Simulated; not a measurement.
**BPH₉N₃ — ¹⁴N nuclear quadrupole resonance**

Cell: a Materials Project structure (computed, not necessarily an observed phase).

Space group P2_1/c (No. 14); a = 9.7179, b = 9.6759, c = 6.2545 Å, β = 101.35°.

| site | Wyckoff | site symmetry | x | y | z |
| --- | --- | --- | --- | --- | --- |
| B | 4e | 1 | 0.2606 | 0.0424 | 0.4430 |
| H5 | 4e | 1 | 0.1397 | 0.7432 | 0.1854 |
| H9 | 4e | 1 | 0.0240 | 0.8644 | 0.0759 |
| H13 | 4e | 1 | 0.1993 | 0.0354 | 0.8138 |
| H17 | 4e | 1 | 0.2383 | 0.1631 | 0.0001 |
| H21 | 4e | 1 | 0.4034 | 0.8091 | 0.0329 |
| H25 | 4e | 1 | 0.4829 | 0.9016 | 0.2551 |
| H29 | 4e | 1 | 0.3422 | 0.1388 | 0.4449 |
| H33 | 4e | 1 | 0.3041 | 0.9557 | 0.5809 |
| H37 | 4e | 1 | 0.1418 | 0.0802 | 0.4480 |
| P | 4e | 1 | 0.2456 | 0.9512 | 0.1704 |
| N45 | 4e | 1 | 0.1250 | 0.8289 | 0.0877 |
| N49 | 4e | 1 | 0.1972 | 0.0664 | 0.9700 |
| N53 | 4e | 1 | 0.3918 | 0.8606 | 0.1701 |

One atom of each set is listed.

Method: Kohn–Sham DFT, PBE, plane waves and PAW, scalar-relativistic, 420 eV cutoff, Γ-centred 3×3×5 k-points, Fermi–Dirac smearing 0.02 eV.

¹⁴N: I = 1, Q = 20.44 mb (year-2017 value). Static lattice, zero field.

Q: At which frequencies do the ¹⁴N NQR lines lie?

A: For I = 1 the lines are ν± = (3/4)|C_Q|(1 ± η/3) and ν₀ = |C_Q|η/2.

| site | atoms | V_zz (10²¹ V/m²) | C_Q (MHz) | η | line frequencies (MHz) |
| --- | --- | --- | --- | --- | --- |
| N45 | 4 | -7.43 | -3.67 | 0.09 | 0.169, 2.67, 2.84 |
| N49 | 4 | -7.69 | -3.80 | 0.04 | 0.0687, 2.82, 2.89 |
| N53 | 4 | -8.35 | -4.13 | 0.05 | 0.0988, 3.04, 3.14 |

At N45, N49 and N53 V_zz stands upright on the plane through its three neighbours (within 3°) in each case.

Timing: the run behind this (56 atoms in its input) needed 2.3 min (wall time) on one thread of Arm Neoverse V2. Launch command: `dft run input.yaml --threads 1 --pin off --max-ram 2560MiB --backend cpu --events-out ev --progress --plain --runs-dir out`. The host was shared, so the time is rough. The program was a development build.
